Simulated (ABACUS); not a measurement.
A run of ABACUS 3.10.1 is set up as follows.

The input INPUT:

```
INPUT_PARAMETERS
suffix              TiPbO3
calculation         scf
basis_type          lcao
pseudo_dir          ./
orbital_dir         ./
symmetry            1
dft_functional      pbe
ecutwfc             100
pseudo_rcut         7
nspin               1
nbands              27
ks_solver           genelpa
smearing_method     fd
smearing_sigma      0.00367493
scf_thr             1e-07
scf_nmax            100
mixing_type         broyden
mixing_beta         0.7
cal_force           1
cal_stress          1
out_mul             1
out_chg             1
out_pot             2
out_elf             1
```

STRU

```
ATOMIC_SPECIES
Pb 207.2000 Pb.upf
Ti 47.8670 Ti.upf
O 15.9990 O.upf

NUMERICAL_ORBITAL
Pb_confined-atom_8au_2s2p2d.orb
Ti_confined-atom_7au_3s2p2d1f.orb
O_confined-atom_6au_2s2p1d.orb

LATTICE_CONSTANT
1.8897261246

LATTICE_VECTORS
3.9690490000 0.0000000000 0.0000000000
0.0000000000 3.9690490000 0.0000000000
0.0000000000 0.0000000000 3.9690490000

ATOMIC_POSITIONS
Direct

Pb
0.0
1
0.0000000000 0.0000000000 0.0000000000 1 1 1

Ti
0.0
1
0.5000000000 0.5000000000 0.5000000000 1 1 1

O
0.0
3
0.0000000000 0.5000000000 0.5000000000 1 1 1
0.5000000000 0.5000000000 0.0000000000 1 1 1
0.5000000000 0.0000000000 0.5000000000 1 1 1
```

Contents of KPT:

```
K_POINTS
0
Gamma
7 7 7 0 0 0
```

Potentials or basis: PseudoDojo NC SR 0.4.1 PBE standard, DZP LCAO (the cutoffs set its grid).

Command:

```bash
$ OMP_NUM_THREADS=1 mpirun -np 4 abacus > log
```

Question: Estimate the band gap on the k mesh.

Answer: 1.82 eV, indirect (least direct gap 1.84 eV).

Question: What does it give for the pressure?

Answer: 0.9 GPa.

Question: What does it give for the Mulliken charges?

Answer: Pb +1.02; Ti +0.74; O -0.47, -0.62, -0.67 e.

Caveat: the atomic orbitals were generated for these runs and aren't a published set; spin-orbit coupling is left out, which as a rule narrows the gap of such compounds by several tenths of an eV; an odd mesh through Γ misses points on the zone boundary, where band edges often lie; the basis of atomic orbitals isn't converged, which shifts pressures, moduli and gaps.

Timing: the PBE single point behind this (5 atoms in its input) took 9.2 s (wall time) on 4 MPI ranks of Intel Xeon Platinum 8488C (Sapphire Rapids). The host was shared with other jobs.
